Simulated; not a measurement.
EuMg2Sb2:

```xyz
5
Lattice="4.6950 0.0000 0.0000 -2.3475 4.0660 0.0000 0.0000 0.0000 7.7240" Properties=species:S:1:pos:R:3 pbc="T T T"
Eu    0.0000    0.0000    0.0000
Sb    0.0000    2.7107    1.9534
Sb    2.3475    1.3553    5.7706
Mg    2.3475    1.3553    2.8517
Mg    0.0000    2.7107    4.8723
```

Base run:

```yaml
Program: an electronic-structure code
Functional: BLYP
Potentials_or_basis: built-in PAW
Cutoff: "420 eV (not typed: the program's choice for these potentials)"
k_mesh: 7 × 7 × 4
Occupations: fermi-dirac, width 0.05 eV
Spin: collinear spin, ferromagnetic start
Starting_moments: "[7.0, 0.0, 0.0, 0.0, 0.0] μB"
```

Its results: band gap on the k mesh none (metal or under the smearing width); pressure 2.2 GPa; net moment 7.00 μB per cell; site moments Eu +6.88; Sb -0.02; Mg -0.00 μB; largest force 0.017 eV/Å.

Q: The run is repeated on the same cell with these changes: functional from BLYP to revPBE. What comes out?

A: Band gap on the k mesh none (metal or under the smearing width); pressure 1.5 GPa; net moment 7.00 μB per cell; site moments Eu +6.87; Sb -0.03; Mg -0.00 μB; largest force 0.130 eV/Å.

Caveats: spin-orbit coupling is left out, which moves the levels of the heavy elements; a cell with one magnetic atom can't hold antiferromagnetic order, which such compounds often take; without U or exact exchange the f levels are misplaced, which can close gaps and shift moments and volumes; the PAW data sets come from PBE, with cores solved anew for the run's functional, which leaves a small shift of forces and pressure.

Wall times with 5 atoms in the input: BLYP band structure, 16 s; revPBE band structure, 17 s. They ran on 2 threads of AMD EPYC 9R45 (Zen 5). Launch command: `dft run input.yaml --threads 2 --pin off --max-ram 5632MiB --backend cpu --events-out ev --progress --plain --runs-dir out`. The times give a sense of scale, and aren't a controlled comparison. The hosts were shared, so the times are rough. The program was a development build.
